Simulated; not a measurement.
## C: the effect of functional

Crystal: C.

```
C
1.0
     1.20801    0.69745    8.11353
    -1.20801    0.69745    8.11353
     0.00000   -1.39489    8.11353
C
4
Direct
  0.08717 0.08717 0.08717
  0.75385 0.75385 0.75385
  0.24615 0.24615 0.24615
  0.91283 0.91283 0.91283
```

This isn't the form of C at room conditions, which is graphite.

The cell isn't the ideal one: volume scaled by 0.94.

Alike in all runs:

| Property | Result |
| --- | --- |
| Program | unnamed code |
| Task | single point |
| Potentials or basis | all-electron LAPW, scalar-relativistic |
| Basis error allowed | 0.002 eV/atom |
| k mesh | 12 × 12 × 12 |
| Occupations | fermi-dirac, width 0.05 eV |
| Spin | no spin polarisation |

```tsv
functional	cutoff	gap on the mesh (eV)	pressure (GPa)
LDA	502 eV (chosen from the basis error)	?	?
PBEsol	498 eV (chosen from the basis error)	0.21	13.1
r2SCAN	498 eV (chosen from the basis error)	0.22	12.1
```

Q: What does the run with functional LDA give?

A: gap on the mesh 0.21 eV; pressure 8.7 GPa.

A k mesh can miss the band edges.

Wall time of the runs with 4 atoms in the input: PBEsol single point, 39 s; LDA single point, 40 s; r2SCAN single point, 43 s. They ran on 2 threads of Arm Neoverse V1. This isn't a like-for-like benchmark. The hosts were shared, and the program was a development build.
